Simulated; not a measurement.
LaNi4B

Method: PBE, scalar-relativistic; collinear spin; PAW, 420 eV, 6×6×4 k-mesh, Gaussian smearing of 0.05 eV. The datasets are the program's generated set soft_2.

```yaml
crystal:
  lattice:
    - [5.10663, 0.00000, 0.00000]
    - [-2.55331, 4.42247, 0.00000]
    - [0.00000, 0.00000, 7.01468]
  atoms:
    - { symbol: La, position: [0.00000, 0.00000, 0.50000] }
    - { symbol: La, position: [0.00000, 0.00000, 0.00000] }
    - { symbol: Ni, position: [0.50000, 0.00000, 0.29512] }
    - { symbol: Ni, position: [0.50000, 0.50000, 0.29512] }
    - { symbol: Ni, position: [0.00000, 0.50000, 0.29512] }
    - { symbol: Ni, position: [0.00000, 0.50000, 0.70488] }
    - { symbol: Ni, position: [0.50000, 0.50000, 0.70488] }
    - { symbol: Ni, position: [0.50000, 0.00000, 0.70488] }
    - { symbol: Ni, position: [0.33333, 0.66667, 0.00000] }
    - { symbol: Ni, position: [0.66667, 0.33333, 0.00000] }
    - { symbol: B, position: [0.33333, 0.66667, 0.50000] }
    - { symbol: B, position: [0.66667, 0.33333, 0.50000] }
```

The chain of runs began from a cell as deposited in COD, expanded in volume. The relaxed cell keeps the space group but stands far from the database's in volume, proportions or bond lengths, so the results may not describe the measured structure. The database's entry of this formula in the relaxed cell's space group, P6/mmm, has axes of 5.232 × 5.232 × 7.036 Å and 13.90 Å³/atom (2005), the relaxed one 5.107 × 5.107 × 7.015 Å and 13.20.

Magnetic state: non-magnetic, site spin moments none.

Cell and atoms are those of this level's equilibrium.

The cell has space group P6/mmm (read at 0.01 Å). In it the stress is 0.03, 0.03, 0.01, 0.00, 0.00, 0.00 GPa and the largest force component 0.001 eV/Å. Each change below starts from this cell, without further relaxation. Stress is in GPa, positive in compression, in the order xx, yy, zz, yz, xz, xy; energies are counted from the cell above and are free energies with the smearing's entropy, which match forces and stress in a metal.

Problem. What happens when atom 8 (Ni) is moved by 0.08 Å along y?

Solution. The energy changes by 35.5 meV per cell, and the force on it along the shift is -0.892 eV/Å (−F/u = 11.15 eV/Å²). Stress: 0.11, 0.26, 0.12, -0.24, 0.00, 0.00.
```tsv
atom	Fx (eV/Å)	Fy	Fz
La1	0.000	-0.010	0.000
La2	0.000	0.004	0.003
Ni3	0.000	-0.005	-0.001
Ni4	-0.009	0.010	-0.001
Ni5	0.009	0.010	-0.001
Ni6	0.159	0.264	0.005
Ni7	-0.159	0.264	0.005
Ni8	0.000	-0.892	0.043
Ni9	0.000	0.027	-0.040
Ni10	0.000	0.035	0.049
B11	0.000	0.126	0.126
B12	0.000	0.168	-0.187
```
In a harmonic crystal the energy would rise by −½F·u = ½ × 11.15 × 0.08² eV = 35.7 meV, which matches.

Problem. What happens when atom 5 (Ni) is moved by 0.05 Å along y?

Solution. The energy changes by 9.5 meV per cell, and the force on it along the shift is -0.380 eV/Å (−F/u = 7.60 eV/Å²). Stress: 0.06, 0.07, 0.02, 0.12, 0.02, 0.02.
```
atom  Fx (eV/Å)      Fy      Fz
 La1     -0.043   0.068   0.003
 La2     -0.011   0.021  -0.002
 Ni3      0.067   0.163  -0.002
 Ni4      0.015   0.021   0.000
 Ni5     -0.100  -0.380  -0.008
 Ni6     -0.002   0.001   0.000
 Ni7      0.001  -0.001   0.000
 Ni8      0.003   0.006   0.001
 Ni9      0.002   0.017  -0.013
Ni10      0.002   0.016   0.014
 B11      0.036   0.033   0.051
 B12      0.031   0.034  -0.045
```
In a harmonic crystal the energy would rise by −½F·u = ½ × 7.60 × 0.05² eV = 9.5 meV, which matches.

Problem. What stress follows from an engineering strain of -2 % in xz, atoms carried along?

Solution. 0.08, 0.08, 0.07, 0.00, 1.41, 0.00 GPa; the energy changes by 14.0 meV per cell.
```
atom  Fx (eV/Å)      Fy      Fz
 La1      0.000   0.000   0.000
 La2      0.000   0.000   0.000
 Ni3     -0.044   0.000   0.001
 Ni4     -0.055   0.007  -0.001
 Ni5     -0.055  -0.007  -0.001
 Ni6      0.055   0.007   0.001
 Ni7      0.055  -0.007   0.001
 Ni8      0.044   0.000  -0.001
 Ni9      0.000   0.005   0.000
Ni10      0.000  -0.005   0.000
 B11      0.000   0.006   0.000
 B12      0.000  -0.006   0.000
```
The change of the stress over the strain gives a clamped-atom stiffness of about 71 GPa for this component.
In a harmonic crystal the energy would rise by V(½Cε² − σ₀ε), with σ₀ the stress of the unstrained cell, = 14.0 meV, which matches.

Problem. What stress follows from an engineering strain of 3 % in xz, atoms carried along?

Solution. 0.14, 0.13, 0.15, 0.00, -2.12, 0.00 GPa; the energy changes by 31.5 meV per cell.
```tsv
atom	Fx (eV/Å)	Fy	Fz
La1	0.000	0.000	0.000
La2	0.000	0.000	0.000
Ni3	0.066	0.000	0.003
Ni4	0.083	-0.010	-0.002
Ni5	0.083	0.010	-0.002
Ni6	-0.083	-0.010	0.002
Ni7	-0.083	0.010	0.002
Ni8	-0.066	0.000	-0.003
Ni9	0.000	0.011	0.000
Ni10	0.000	-0.011	0.000
B11	0.000	0.013	0.000
B12	0.000	-0.013	0.000
```
The change of the stress over the strain gives a clamped-atom stiffness of about 71 GPa for this component.
In a harmonic crystal the energy would rise by V(½Cε² − σ₀ε), with σ₀ the stress of the unstrained cell, = 31.5 meV, which matches.

Problem. All atoms and the cell are disturbed at random:
```
CELL_PARAMETERS angstrom
5.10083 0.03596 0.01055
-2.51927 4.42300 -0.04588
0.01449 -0.06441 7.03000
ATOMIC_POSITIONS crystal
La 0.03974 0.01830 0.51351
La 0.96391 0.92712 0.95913
Ni 0.52731 0.04507 0.32341
Ni 0.43545 0.46453 0.30549
Ni 0.99568 0.49736 0.28023
Ni 0.98732 0.49574 0.70781
Ni 0.55570 0.53644 0.72763
Ni 0.50138 0.99714 0.71347
Ni 0.31264 0.67061 0.00396
Ni 0.64983 0.32097 0.99217
B 0.40579 0.73813 0.48701
B 0.62525 0.28860 0.48616
```
Give the energy change, the stress and the forces.

Solution. 4063.4 meV per cell; stress 8.27, 10.49, 10.40, 4.76, -1.61, -1.50 GPa.
```tsv
atom	Fx (eV/Å)	Fy	Fz
La1	-1.741	-0.643	-0.698
La2	-0.147	1.706	2.470
Ni3	0.748	-5.337	-8.124
Ni4	1.238	1.213	-1.065
Ni5	-0.432	0.454	0.749
Ni6	1.383	-0.056	-0.653
Ni7	-2.101	-0.975	-1.738
Ni8	0.100	0.232	0.047
Ni9	0.515	-0.344	-0.102
Ni10	0.253	-0.478	1.248
B11	-0.644	-3.126	1.658
B12	0.828	7.354	6.208
```

No spin–orbit coupling, a notable omission for heavy elements.

Time and hardware: 6 timed runs behind this (inputs of 12 atoms) took 38 s to 2.1 min of wall time each (median 51 s), on 4 threads of Intel Xeon 6975P-C (Granite Rapids). Launch command: `dft run input.yaml --threads 4 --pin off --max-ram 8192MiB --backend cpu --events-out ev --progress --plain --runs-dir out`. The hosts were shared, and the program was a development build.
